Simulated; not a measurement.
Input and command of a calculation (plane waves; scalar-relativistic PAW potentials unless the input names others):

```yaml
crystal:
  lattice:
    - [-2.9631049029, 5.1331757292, -0.0002413075]
    - [-5.9262098058, 0.0, -0.000482615]
    - [1.4194411762, 0.0, 12.7557773101]
  atoms:
    - { symbol: Zn, position: [0.6651303644, 0.5924348178, 0.75] }
    - { symbol: Zn, position: [0.6651303644, 0.1424348178, 0.25] }
    - { symbol: Zn, position: [0.3348696356, 0.2575651822, 0.75] }
    - { symbol: Zn, position: [0.3348696356, 0.8075651822, 0.25] }
    - { symbol: P, position: [0.0, 0.4547522572, 0.1636379002] }
    - { symbol: P, position: [0.0, 0.9047522572, 0.6636379002] }
    - { symbol: P, position: [0.0, -0.0547522572, 0.8363620998] }
    - { symbol: P, position: [0.0, 0.4952477428, 0.3363620998] }
    - { symbol: S, position: [0.3331838564, 0.4447596565, 0.1237208446] }
    - { symbol: S, position: [0.3331838564, 0.8947596565, 0.6237208446] }
    - { symbol: S, position: [0.3331838564, 0.6220564871, 0.8762791554] }
    - { symbol: S, position: [0.3331838564, 0.1720564871, 0.3762791554] }
    - { symbol: S, position: [0.0, 0.2883822492, 0.8754877551] }
    - { symbol: S, position: [0.0, 0.8383822492, 0.3754877551] }
    - { symbol: S, position: [0.0, 0.1116177508, 0.1245122449] }
    - { symbol: S, position: [0.0, 0.5616177508, 0.6245122449] }
    - { symbol: S, position: [0.6668161436, -0.0447596565, 0.8762791554] }
    - { symbol: S, position: [0.6668161436, 0.5052403435, 0.3762791554] }
    - { symbol: S, position: [0.6668161436, 0.7779435129, 0.1237208446] }
    - { symbol: S, position: [0.6668161436, 0.2279435129, 0.6237208446] }
basis:
  ecutwfc: 420
kpoints:
  mp_grid: { grid: [5, 5, 2] }
hamiltonian:
  xc: pbe
  dispersion: d3bj
  hubbard: { sites: [{ species: Zn, l: p, u_eff: 40.0 }] }
scf:
  occupations: { method: gaussian, width: 0.05 }
  max_iter: 100
output:
  forces: true
  eigenvalues: true
  stress: true
```

```bash
dft run input.yaml --threads 2 --pin off --max-ram 5120MiB --backend cpu --events-out ev --progress --plain --runs-dir out
```

Abridged log:
```
Basis set: ecut = 420 eV, 7555 PW (Γ), exchange–correlation on 80×80×180 points (8 copies of the dense FFT grid, shifted against one another)
Bands: 90, of which v1, the nominal top of the filled ones, is band 70 counted from 1 (69 counted from 0)
Symmetry: 4 space group operations
k-points: 18 of 50
SCF iter   1: F=—  HF=-27090.205080 eV  |F-HF|=—  |Δ(HF+E_count)|=         —  Δρ=6.49e-2  dr2=1.54e1  ethr=3.10e-3  ⟨swp⟩=10.7  Hψ=10079  notcnv=0  defer=30
SCF iter   2: F=—  HF=-27086.695923 eV  |F-HF|=—  |Δ(HF+E_count)|=    3.51e0  Δρ=2.69e-2  dr2=3.26e0  ethr=3.10e-3  ⟨swp⟩=3.7  Hψ=4410  notcnv=0  defer=264
SCF iter   3: F=—  HF=-27086.400150 eV  |F-HF|=—  |Δ(HF+E_count)|=   2.96e-1  Δρ=1.37e-2  dr2=4.53e-1  ethr=2.33e-3  ⟨swp⟩=3.8  Hψ=3825  notcnv=0  defer=264
SCF iter   4: F=—  HF=-27086.239851 eV  |F-HF|=—  |Δ(HF+E_count)|=   1.60e-1  Δρ=4.32e-3  dr2=4.84e-2  ethr=3.24e-4  ⟨swp⟩=3.1  Hψ=3698  notcnv=0  defer=269
SCF iter   5: F=—  HF=-27086.270668 eV  |F-HF|=—  |Δ(HF+E_count)|=   3.08e-2  Δρ=1.39e-3  dr2=5.91e-3  ethr=3.46e-5  ⟨swp⟩=2.7  Hψ=3162  notcnv=0  defer=269
SCF iter   6: F=—  HF=-27086.279667 eV  |F-HF|=—  |Δ(HF+E_count)|=   9.00e-3  Δρ=2.88e-4  dr2=3.19e-4  ethr=4.22e-6  ⟨swp⟩=3.1  Hψ=2943  notcnv=0  defer=269
SCF iter   7: F=—  HF=-27086.280381 eV  |F-HF|=—  |Δ(HF+E_count)|=   7.13e-4  Δρ=7.19e-5  dr2=2.42e-5  ethr=2.28e-7  ⟨swp⟩=3.4  Hψ=3669  notcnv=0  defer=269
SCF iter   8: F=—  HF=-27086.280484 eV  |F-HF|=—  |Δ(HF+E_count)|=   1.03e-4  Δρ=1.87e-5  dr2=1.78e-6  ethr=1.73e-8  ⟨swp⟩=3.3  Hψ=3504  notcnv=0  defer=269
SCF iter   9: F=—  HF=-27086.280484 eV  |F-HF|=—  |Δ(HF+E_count)|=   2.99e-7  Δρ=7.23e-6  dr2=1.73e-7  ethr=1.27e-9  ⟨swp⟩=3.3  Hψ=3356  notcnv=0  defer=269
SCF iter  10: F=-27086.280484 eV  HF=-27086.280484 eV  |F-HF|=4.78e-9  |Δ(HF+E_count)|=   1.71e-7  Δρ=2.67e-6  dr2=3.85e-8  ethr=7.14e-11  ⟨swp⟩=19.1  Hψ=11359  notcnv=0
SCF 1 converged in 10 iterations: F = -27086.280484 eV  dr2 = 3.85e-8
SCF converged after 10 iterations
Free energy (F): -27086.280484 eV
Harris-Foulkes:  -27086.280484 eV  (|F-HF|=4.78e-9)
Internal energy: -27086.280484 eV  (E = F + TS)
E sigma→0 (E₀):  -27086.280484 eV
Fermi energy:    7.309433 eV
  E_disp       = -6.466115  (pairwise vdW)
--- Forces (eV/Å), atoms counted from 1 ---
  atom   1  Zn     0.01136686     0.01573323    -0.00169445
  atom   2  Zn    -0.01136686     0.01573323     0.00169445
  atom   3  Zn     0.01136686    -0.01573323    -0.00169445
  atom   4  Zn    -0.01136686    -0.01573323     0.00169445
  atom   5  P      0.03667167     0.00000000    -0.91629007
  atom   6  P      0.04187601     0.00000000    -0.93523266
  atom   7  P     -0.03667167     0.00000000     0.91629007
  atom   8  P     -0.04187601     0.00000000     0.93523266
  atom   9  S      0.94982335    -1.55459538    -1.67130258
  atom  10  S      0.88150788    -1.52651289    -1.69811382
  atom  11  S     -0.94982335    -1.55459538     1.67130258
  atom  12  S     -0.88150788    -1.52651289     1.69811382
  atom  13  S      1.68408706     0.00000000     1.59832083
  atom  14  S      1.79310490     0.00000000     1.69339880
  atom  15  S     -1.68408706     0.00000000    -1.59832083
  atom  16  S     -1.79310490     0.00000000    -1.69339880
  atom  17  S     -0.94982335     1.55459538     1.67130258
  atom  18  S     -0.88150788     1.52651289     1.69811382
  atom  19  S      0.94982335     1.55459538    -1.67130258
  atom  20  S      0.88150788     1.52651289    -1.69811382
--- Stress (GPa, compression-positive) ---
       14.969250       0.000000       0.283955
        0.000000      14.680876       0.000000
        0.283954       0.000000      18.992059
  P = ⅓ Tr σ = 16.2141 GPa (162.141 kbar)
Occupation matrices written to <dir>
```

Problem. What should be changed?

Solution. The fault is an enormous or negative U (hamiltonian.hubbard: not typed → {"sites": [{"species": "Zn", "l": "p", "u_eff": 40.0}]}, the first being the value of the sound run). Setting it back cures it. The run converged all the same, with an energy at zero smearing 2.6 eV/atom above the reference's (the Hamiltonian itself differs), pressure 16.21 GPa, largest force 2.472 eV/Å, gap on the mesh 1.77 eV, so convergence alone doesn't show that an input is right. A reference run from the same start on usual settings converged with pressure 0.06 GPa, largest force 0.111 eV/Å, gap on the mesh 2.12 eV.

Time: 21 s on 2 threads of INTEL(R) XEON(R) PLATINUM 8581C CPU @ 2.10GHz (Emerald Rapids) (shared host), peak memory 1.4 GiB.